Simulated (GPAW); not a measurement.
A run of GPAW 26.7.0 is set up as follows.

File run.py:

```python
from ase.calculators.mixing import SumCalculator
from ase.filters import FrechetCellFilter
from ase.io import read, write
from ase.optimize import FIRE
from dftd4.ase import DFTD4
from gpaw import GPAW, PW, setup_paths

setup_paths.insert(0, '.')

atoms = read('PtSe2.cif')

calc = GPAW(mode=PW(600),
            xc='BLYP',
            kpts={'size': (6, 6, 4), 'gamma': True},
            occupations={'name': 'fermi-dirac', 'width': 0.05},
            nbands=26,
            convergence={'density': 1e-05, 'energy': 1e-05},
            eigensolver='davidson',
            maxiter=150,
            txt='gpaw.txt')
atoms.calc = SumCalculator([calc, DFTD4(method='blyp')])
opt = FIRE(FrechetCellFilter(atoms), trajectory='relax.traj', logfile='-')
done = opt.run(fmax=0.02, steps=100)
calc.write('gs.gpw')
write('result.traj', atoms)
print('Converged:', done)
print('Cell:', atoms.cell.cellpar().round(4))
print('Volume:', round(atoms.get_volume(), 4))
print(atoms.get_scaled_positions().round(5))
```

Contents of PtSe2.cif:

```cif
data_PtSe2
_cell_length_a 3.72400000
_cell_length_b 3.72400000
_cell_length_c 5.06200000
_cell_angle_alpha 90.00000000
_cell_angle_beta 90.00000000
_cell_angle_gamma 120.00000000
_space_group_name_H-M_alt 'P-3m1'
_space_group_name_Hall '-P 3 2"'
_space_group_IT_number 164
loop_
_space_group_symop_operation_xyz
'x,y,z'
'-x,-y,-z'
'-y,x-y,z'
'y,-x+y,-z'
'-x+y,-x,z'
'x-y,x,-z'
'y,x,-z'
'-y,-x,z'
'x-y,-y,-z'
'-x+y,y,z'
'-x,-x+y,-z'
'x,x-y,z'
loop_
_atom_site_label
_atom_site_type_symbol
_atom_site_symmetry_multiplicity
_atom_site_Wyckoff_symbol
_atom_site_fract_x
_atom_site_fract_y
_atom_site_fract_z
_atom_site_occupancy
Pt1 Pt 1 a 0.0000000000 0.0000000000 0.0000000000 1
Se1 Se 2 d 0.6666666667 0.3333333333 0.7500000000 1
```

Potentials or basis: PAW data sets generated in the run's folder for this functional, pw.

Launch:

```bash
$ gpaw-setup -f BLYP Pt Se
$ OMP_NUM_THREADS=1 python run.py
```

(1) Predict the space group after relaxing (to 0.05 Å).

(2) Estimate the relaxed volume.

Answers

(1) P-3m1 (No. 164).

(2) 20.32 Å³/atom.

Caveat: the real-space grid changes only in steps as the cell moves; pairwise dispersion overbinds metals, which lowers pressure and volume.

Run time: the BLYP+D4 cell relaxation behind this (3 atoms in its input) took 16 min on one thread of Arm Neoverse V1. The host was shared with other jobs, which can slow a run.
